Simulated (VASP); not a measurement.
# Cd2TeSe (P1) in VASP: single point with revPBE

Aim: the single point of Cd2TeSe with revPBE.

Everything below comes from runs of VASP 6.6.1. Logs are shortened: lines on timing, memory, paths and dates and some standing lists are left out, and cuts for length are marked.

## (1) The structure

The typed cell holds 4 atoms: a = 7.848 Å, b = 7.843 Å, c = 7.858 Å, α = 32.89°, β = 32.51°, γ = 32.53°.

The cell comes from a database or a generator and needn't be the stable form of this composition.

## (2) Single point, revPBE

File INCAR:

```
PREC = Accurate ; ENCUT = 520
EDIFF = 1E-6 ; ISMEAR = 0
SIGMA = 0.01 ; LREAL = F
LASPH = T ; NELM = 100
ALGO = Normal ; ISIF = 2
LWAVE = F ; LCHARG = T
GGA = RE ; LELF = T
LVHAR = T ; NBANDS = 26
```

File KPOINTS:

```
regular mesh
0
Gamma
  3 3 3
```

File POSCAR:

```
Cd2TeSe
1.0
    2.2015000000      1.2574100000      7.4273000000
   -2.1936700000      1.2849500000      7.4200200000
    0.0277600000     -2.5646500000      7.4276000000
Cd Te Se
2 1 1
Direct
    0.0028300000      0.0072500000      0.0052700000
    0.4937600000      0.4914700000      0.4996000000
    0.6211300000      0.6286700000      0.6253500000
    0.1283900000      0.1259000000      0.1244200000
```

Potentials or basis: VASP PAW PBE potentials, release 64 (Cd, Te, Se).

Command:

```
cat potpaw_PBE.64/Cd/POTCAR potpaw_PBE.64/Te/POTCAR potpaw_PBE.64/Se/POTCAR > POTCAR
mpirun -np 1 vasp_std > vasp.out
```

OUTCAR:

```text
PREC = Accurate
   ENCUT = 520
   EDIFF = 1E-6
   ISMEAR = 0
   LREAL = F
   LASPH = T
   NELM = 100
   ISIF = 2
   GGA = RE

 ion  position               nearest neighbor table
   1  0.003  0.007  0.005-   4 2.70   3 2.73   3 2.76   3 2.77
   2  0.494  0.491  0.500-   4 2.65   4 2.66   4 2.69   3 2.90
   3  0.621  0.629  0.625-   1 2.73   1 2.76   1 2.77   2 2.90
   4  0.128  0.126  0.124-   2 2.65   2 2.66   2 2.69   1 2.70

  LATTYP: Found a triclinic cell.
 ALAT       =     7.6688872048
 B/A-ratio  =     0.5795590480
 C/A-ratio  =     1.6375633204
 COS(alpha) =     0.0016356175
 COS(beta)  =     0.4003165824
 COS(gamma) =     0.8691191562

  Lattice vectors:

 A1 = (  -6.6166000000,   3.8771400000,  -0.0148600000)
 A2 = (  -2.2214300000,   3.8496000000,  -0.0075800000)
 A3 = (  -8.7704100000,  -5.0519300000,  -7.4342800000)

Analysis of symmetry for initial positions (statically):
=====================================================================
 Subroutine PRICEL returns:
 Original cell was already a primitive cell.

 Routine SETGRP: Setting up the symmetry group for a
 triclinic supercell.

 Subroutine GETGRP returns: Found  1 space group operations
 (whereof  1 operations were pure point group operations)
 out of a pool of  2 trial point group operations.

The static configuration has the point symmetry C_1 .

Analysis of symmetry for dynamics (positions and initial velocities):
=====================================================================
 Subroutine PRICEL returns:
 Original cell was already a primitive cell.

 Routine SETGRP: Setting up the symmetry group for a
 triclinic supercell.

 Subroutine GETGRP returns: Found  1 space group operations
 (whereof  1 operations were pure point group operations)
 out of a pool of  2 trial point group operations.

The dynamic configuration has the point symmetry C_1 .

 Subroutine INISYM returns: Found  1 space group operations
 (whereof  1 operations are pure point group operations),
 and found     1 'primitive' translations

----------------------------------------------------------------------------------------

                                     Primitive cell

  volume of cell :     125.1732

  direct lattice vectors                    reciprocal lattice vectors
     2.201500000  1.257410000  7.427300000     0.228274458  0.131814801  0.044660715
    -2.193670000  1.284950000  7.420020000    -0.226789432  0.128986692  0.045384969
     0.027760000 -2.564650000  7.427600000    -0.001707248 -0.260664536  0.044635426

  length of vectors
     7.848086865  7.843467433  7.857954059     0.267355474  0.264822221  0.264464054

  position of ions in fractional coordinates (direct lattice)
     0.002830000  0.007250000  0.005270000
     0.493760000  0.491470000  0.499600000
     0.621130000  0.628670000  0.625350000
     0.128390000  0.125900000  0.124420000

  ion indices of the primitive-cell ions
   primitive index   ion index
                 1           1
                 2           2
                 3           3
                 4           4

----------------------------------------------------------------------------------------

 KPOINTS: regular mesh

Automatic generation of k-mesh.
 Grid dimensions read from file:
 generate k-points for:    3    3    3

 Generating k-lattice:

  Cartesian coordinates                     Fractional coordinates (reciprocal lattice)
     0.076091486  0.043938267  0.014886905     0.333333333  0.000000000 -0.000000000
    -0.075596477  0.042995564  0.015128323     0.000000000  0.333333333 -0.000000000
    -0.000569083 -0.086888179  0.014878475     0.000000000  0.000000000  0.333333333

  Length of vectors
     0.089118491  0.088274074  0.088154685

  Shift w.r.t. Gamma in fractional coordinates (k-lattice)
     0.000000000  0.000000000  0.000000000

 Subroutine IBZKPT returns following result:
 ===========================================

 Found     14 irreducible k-points:

 Following reciprocal coordinates:
            Coordinates               Weight
  0.000000  0.000000  0.000000      1.000000
  0.333333  0.000000  0.000000      2.000000
  0.000000  0.333333  0.000000      2.000000
  0.333333  0.333333  0.000000      2.000000
 -0.333333  0.333333  0.000000      2.000000
  0.000000  0.000000  0.333333      2.000000
  0.333333  0.000000  0.333333      2.000000
 -0.333333  0.000000  0.333333      2.000000
  0.000000  0.333333  0.333333      2.000000
  0.333333  0.333333  0.333333      2.000000
 -0.333333  0.333333  0.333333      2.000000
 -0.000000 -0.333333  0.333333      2.000000
  0.333333 -0.333333  0.333333      2.000000
 -0.333333 -0.333333  0.333333      2.000000
   k-points           NKPTS =     14   k-points in BZ     NKDIM =     14   number of bands    NBANDS=     26
   number of dos      NEDOS =    301   number of ions     NIONS =      4
   total plane-waves  NPLWV = 216000
   dimension x,y,z NGX =    60 NGY =   60 NGZ =   60
   dimension x,y,z NGXF=   120 NGYF=  120 NGZF=  120
   ions per type =               2   1   1
   NGX,Y,Z   is equivalent  to a cutoff of  12.71, 12.72, 12.69 a.u.
   NGXF,Y,Z  is equivalent  to a cutoff of  25.42, 25.43, 25.39 a.u.
 SYSTEM =  unknown system
   PREC   = accura    normal or accurate (medium, high low for compatibility)
   ISTART =      0    job   : 0-new  1-cont  2-samecut
   ICHARG =      2    charge: 1-file 2-atom 10-const
   ISPIN  =      1    spin polarized calculation?
   LNONCOLLINEAR =      F non collinear calculations
   LSORBIT =      F    spin-orbit coupling
   LASPH  =      T    aspherical Exc in radial PAW
   ENCUT  =  520.0 eV  38.22 Ry    6.18 a.u.  14.59 14.58 14.61*2*pi/ulx,y,z
   NELM   =    100;   NELMIN=  2; NELMDL= -5     # of ELM steps
   EDIFF  = 0.1E-05   stopping-criterion for ELM
   LREAL  =      F    real-space projection
   EDIFFG = 0.1E-04   stopping-criterion for IOM
   NSW    =      0    number of steps for IOM
   IBRION =     -1    ionic relax: 0-MD 1-quasi-New 2-CG
   NFREE  =      0    steps in history (QN), initial steepest desc. (CG)
   ISIF   =      2    stress and relaxation
   ISYM   =      2    0-nonsym 1-usesym 2-fastsym
   POTIM  = 0.5000    time-step for ionic-motion
   TEBEG  =    0.0;   TEEND  =   0.0 temperature during run
   PSTRESS=    0.0 pullay stress
   NELECT =      36.0000    total number of electrons
   NUPDOWN=      -1.0000    fix difference up-down
   EMIN   =  10.00;   EMAX   =-10.00  energy-range for DOS
   EFERMI =   0.00;   METHOD = LEGACY
   ISMEAR =     0;   SIGMA  =   0.01  broadening in eV -4-tet -1-fermi 0-gaus
   EFERMI_NEDOS =   21; number of points for ismear=-14 and -15
   IALGO  =     38    algorithm
   IMIX   =      4    mixing-type and parameters
     AMIX     =   0.40;   BMIX     =  1.00
     AMIX_MAG =   1.60;   BMIX_MAG =  1.00
  volume/ion in A,a.u.               =      31.29       211.18
  Fermi-wavevector in a.u.,A,eV,Ry     =   1.080617  2.042070 15.887978  1.167733
  Thomas-Fermi vector in A             =   2.216613
   LORBIT       =      0    0 simple, 1 ext, 2 COOP (PROOUT), +10 PAW based schemes
   GGA     = RE    functional components
   LHFCALC =     F    Hartree Fock is set to
   AEXX    =    0.0000 exact exchange contribution
   IVDW    =     0    specifies the selected vdW correction
   LEPSILON=     F    determine dielectric tensor
   LRPA    =     F    only Hartree local field effects (RPA)
 non-spin polarized calculation
 Gauss-broadening in eV      SIGMA  =   0.01
  energy-cutoff  :      520.00
  volume of cell :      125.17
 maximum number of plane-waves:      3384
 NGX is ok and might be reduce to    60
   NGX = 29   NGY = 29   NGZ = 29

 number of electron      36.0000003 magnetization

 Free energy of the ion-electron system (eV)
  ---------------------------------------------------
  ext. energy  EPLUGINS =         0.00000000
  ---------------------------------------------------
  free energy    TOTEN  =        -8.74637859 eV

  energy without entropy =       -8.74637859  energy(sigma->0) =       -8.74637859

 E-fermi :   2.1064     XC(G=0):  -8.4962

 val. band max:        2.0631532508   @ k =   0.0000   0.0000   0.0000
 cond. band min:       2.3217298659   @ k =   0.0000   0.0000   0.0000
 fundamental gap:      0.2585766151
 Fermi energy:         2.1064380424

 k-point     1 :       0.0000    0.0000    0.0000
  band No.  band energies     occupation
      1     -10.7279      2.00000
      2      -8.9915      2.00000
      3      -6.4284      2.00000
      4      -6.4140      2.00000
      5      -6.3610      2.00000
      6      -6.3012      2.00000
[... 18 lines left out ...]
     25       7.7440      0.00000
     26       9.0924      0.00000

 k-point     2 :       0.3333    0.0000    0.0000
  band No.  band energies     occupation
      1     -10.5554      2.00000
      2      -8.7600      2.00000
      3      -6.3253      2.00000
      4      -6.3139      2.00000
      5      -6.2556      2.00000
      6      -6.2107      2.00000
[... 18 lines left out ...]
     25       9.1936      0.00000
     26       9.2947      0.00000

 k-point     3 :       0.0000    0.3333    0.0000
  band No.  band energies     occupation
      1     -10.5607      2.00000
      2      -8.7681      2.00000
      3      -6.3364      2.00000
      4      -6.3157      2.00000
      5      -6.2553      2.00000
      6      -6.2275      2.00000
[... 18 lines left out ...]
     25       9.1769      0.00000
     26       9.3765      0.00000

 k-point     4 :       0.3333    0.3333    0.0000
  band No.  band energies     occupation
      1     -10.5570      2.00000
      2      -8.7674      2.00000
      3      -6.3352      2.00000
      4      -6.3254      2.00000
      5      -6.2383      2.00000
      6      -6.2122      2.00000
[... 18 lines left out ...]
     25       9.6402      0.00000
     26      10.1180      0.00000

 k-point     5 :      -0.3333    0.3333    0.0000
  band No.  band energies     occupation
      1     -10.4755      2.00000
      2      -8.6563      2.00000
      3      -6.2994      2.00000
      4      -6.2651      2.00000
      5      -6.2355      2.00000
      6      -6.2041      2.00000
[... 18 lines left out ...]
     25       9.1485      0.00000
     26       9.9044      0.00000

 k-point     6 :       0.0000    0.0000    0.3333
  band No.  band energies     occupation
      1     -10.5577      2.00000
      2      -8.7679      2.00000
      3      -6.3188      2.00000
      4      -6.3144      2.00000
      5      -6.2583      2.00000
      6      -6.2219      2.00000
[... 18 lines left out ...]
     25       9.1957      0.00000
     26       9.3404      0.00000

 k-point     7 :       0.3333    0.0000    0.3333
  band No.  band energies     occupation
      1     -10.5603      2.00000
      2      -8.7678      2.00000
      3      -6.3510      2.00000
      4      -6.3314      2.00000
      5      -6.2338      2.00000
      6      -6.2178      2.00000
[... 18 lines left out ...]
     25       9.6448      0.00000
     26      10.1551      0.00000

 k-point     8 :      -0.3333    0.0000    0.3333
  band No.  band energies     occupation
      1     -10.4755      2.00000
      2      -8.6563      2.00000
      3      -6.2990      2.00000
      4      -6.2656      2.00000
      5      -6.2374      2.00000
      6      -6.2012      2.00000
[... 18 lines left out ...]
     25       9.1511      0.00000
     26       9.9170      0.00000

 k-point     9 :       0.0000    0.3333    0.3333
  band No.  band energies     occupation
      1     -10.5547      2.00000
      2      -8.7597      2.00000
      3      -6.3394      2.00000
      4      -6.3242      2.00000
      5      -6.2356      2.00000
      6      -6.2026      2.00000
[... 18 lines left out ...]
     25       9.7270      0.00000
     26      10.0956      0.00000

 k-point    10 :       0.3333    0.3333    0.3333
  band No.  band energies     occupation
      1     -10.7168      2.00000
      2      -9.0022      2.00000
      3      -6.4204      2.00000
      4      -6.4061      2.00000
      5      -6.3039      2.00000
      6      -6.2926      2.00000
[... 18 lines left out ...]
     25       7.7909      0.00000
     26       8.2998      0.00000

 k-point    11 :      -0.3333    0.3333    0.3333
  band No.  band energies     occupation
      1     -10.5513      2.00000
      2      -8.7619      2.00000
      3      -6.3250      2.00000
      4      -6.3097      2.00000
      5      -6.2284      2.00000
      6      -6.2120      2.00000
[... 18 lines left out ...]
     25       9.4923      0.00000
     26       9.8535      0.00000

 k-point    12 :      -0.0000   -0.3333    0.3333
  band No.  band energies     occupation
      1     -10.4755      2.00000
      2      -8.6564      2.00000
      3      -6.2992      2.00000
      4      -6.2617      2.00000
      5      -6.2382      2.00000
      6      -6.2058      2.00000
[... 18 lines left out ...]
     25       9.1717      0.00000
     26       9.9136      0.00000

 k-point    13 :       0.3333   -0.3333    0.3333
  band No.  band energies     occupation
      1     -10.5566      2.00000
      2      -8.7701      2.00000
      3      -6.3358      2.00000
      4      -6.3144      2.00000
      5      -6.2292      2.00000
      6      -6.2193      2.00000
[... 18 lines left out ...]
     25       9.5151      0.00000
     26       9.8726      0.00000

 k-point    14 :      -0.3333   -0.3333    0.3333
  band No.  band energies     occupation
      1     -10.5536      2.00000
      2      -8.7698      2.00000
      3      -6.3194      2.00000
      4      -6.3110      2.00000
      5      -6.2263      2.00000
      6      -6.2232      2.00000
[... 18 lines left out ...]
     25       9.5224      0.00000
     26       9.8692      0.00000

------------------------ aborting loop because EDIFF is reached ----------------------------------------

  FORCE on cell =-STRESS in cart. coord.  units (eV):
  Direction    XX          YY          ZZ          XY          YZ          ZX
  --------------------------------------------------------------------------------------
  -------------------------------------------------------------------------------------
  Total        4.4816696      4.3778711      1.3658967      0.4041466     -0.0073024     -0.2544983
  in kB       57.3639433     56.0353548     17.4830421      5.1729479     -0.0934682     -3.2574970
  external PRESSURE =      43.6274467 kB  Pullay stress =       0.0000000 kB

 VOLUME and BASIS-vectors are now :
 -----------------------------------------------------------------------------
  energy-cutoff  :      520.00
  volume of cell :      125.17
      direct lattice vectors                 reciprocal lattice vectors
     2.201500000  1.257410000  7.427300000     0.228274458  0.131814801  0.044660715
    -2.193670000  1.284950000  7.420020000    -0.226789432  0.128986692  0.045384969
     0.027760000 -2.564650000  7.427600000    -0.001707248 -0.260664536  0.044635426

 POSITION                                       TOTAL-FORCE (eV/Angst)
 -----------------------------------------------------------------------------------
     -0.00953     -0.00064      0.11396        -0.148744     -0.050138      0.363755
      0.02276     -0.02893     11.02485        -0.066450      0.084282      0.311245
      0.00568     -0.01498     13.92291         0.160973      0.055675     -0.455224
      0.00992      0.00412      2.81191         0.054220     -0.089820     -0.219777
 -----------------------------------------------------------------------------------
    total drift:                                0.000014     -0.000018      0.000108

  FREE ENERGIE OF THE ION-ELECTRON SYSTEM (eV)
  ---------------------------------------------------
  free  energy   TOTEN  =        -8.7463785882 eV

  energy  without entropy=       -8.7463785882  energy(sigma->0) =       -8.74637859
```

It took 2.1 min on 1 thread of Intel Xeon Platinum 8259CL at 2.50GHz (Skylake/Cascade Lake), shared host; peak memory 0.46 GiB.

Results:

```
Free energy            : -8.7464 eV
Pressure               : 4.4 GPa
Largest force          : 0.486 eV/Å
Band gap on the k mesh : 0.26 eV, direct
```

Forces in eV/Å, atoms in the order of the input:
```
Cd  -0.149 -0.050  0.364
Cd  -0.066  0.084  0.311
Te   0.161  0.056 -0.455
Se   0.054 -0.090 -0.220
```

Caveat: the k mesh is coarse (spacing up to 0.56 Å⁻¹), so the values aren't converged; the PAW data sets were made with another functional, which shifts forces and pressure a little; spin-orbit coupling is left out, which moves the levels of the heavy elements. A hybrid or GW would open this gap; revPBE tends to underestimate it.
